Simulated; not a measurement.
**Nb on a Hf site in HfSiO4, calculated**

Computed with a plane-wave PAW code (scalar-relativistic, PAW set soft_2): PBE, collinear spin where a state has unpaired electrons to hold, 420 eV cutoff, k-mesh 2×2×2.

The relaxed host crystal (Kohn–Sham gap 5.31 eV over the whole zone):

```
Hf Si O
1.0
    -3.32245    3.32245    3.00747
     3.32245   -3.32245    3.00747
     3.32245    3.32245   -3.00747
Hf Si O
2 2 8
Cartesian
  0.0000 0.0000 0.0000
  0.0000 3.3225 1.5037
  3.3225 0.0000 1.5037
  0.0000 0.0000 3.0075
  3.3225 2.0984 -1.0891
  4.5465 0.0000 0.4147
  2.0984 0.0000 0.4147
  0.0000 1.2241 1.9184
  2.0984 3.3225 1.0891
  3.3225 1.2241 2.5928
  3.3225 -1.2241 2.5928
  1.2241 0.0000 4.0965
```

Supercell of 36 atoms, rows of the matrix [[0,-1,-1],[1,0,1],[-2,-1,0]] times the cell vectors; Nb on a Hf site at (0.000, 0.000, 0.000) in fractions of the cell above. Atoms are relaxed at the host's cell; charged cells sit in a uniform background. The cell loses 1 of its 6 Hf, so this is a heavily doped crystal.

Question: How does the lattice relax around the defect, and where do the electrons go?

Answer: Distances from the Nb atom (Å), by shell of the perfect crystal:

```csv
shell,perfect crystal,charge +1,charge 0
4 O,2.14,2.11,2.15
4 O,2.28,2.19,2.23
2 Si,3.01,2.99,2.99
```

```tsv
charge	moment of the cell (μB)	moment on Nb (μB)	gap of the cell on the mesh (eV)	carriers
+1	0.00	0.00	2.65	none in the bands
0	1.00	0.55	0.97	none in the bands
```

On this mesh the host's own supercell has a gap of 5.32 eV.

Question: Where are the charge-transition levels, and which charge is stable?

Answer: Charge-transition levels, with point-charge and potential-alignment terms: (+1/0) lies 2.75 eV above the valence band top. Lowest charge for a Fermi level at the valence band top: +1, at mid gap: +1, at the conduction band bottom: 0 (among the charges +1, 0). With the Fermi level at the valence band top the state +1 costs 1.13 eV, and 3.78 eV with the Fermi level at mid gap, which lies 2.65 eV above the valence band top; atoms are taken from and to the elements' standard states.

Formation energy of the neutral defect: 3.88 eV, taking atoms from and to the elements' standard states (no corrections for gases), so it belongs to those chemical potentials alone.

Caveats: semilocal functionals make gaps too small, which shifts levels too; small supercell, so energies and levels can be off by tenths of an eV; the atoms kept the symmetry of the start, so a distorted state could lie lower.

Timing: 7 of the runs behind this took 2.9 to 79 s of wall time each (median 11 s), on 8 threads of Arm Neoverse V2. Among them: PBE single point (36 atoms), 2.9 s; PBE cell relaxation (2 runs, 12 atoms), 5.6 to 11 s each; PBE relaxation (2 runs, 36 atoms), 20 to 38 s each; PBE phonon run, 79 s. Launch command: `dft run input.yaml --threads 8 --pin off --max-ram 16384MiB --backend cpu --events-out ev --progress --plain --runs-dir out`. The times give a sense of scale, and aren't a controlled comparison. The machines were shared, so the times are rough. The program was a development build.
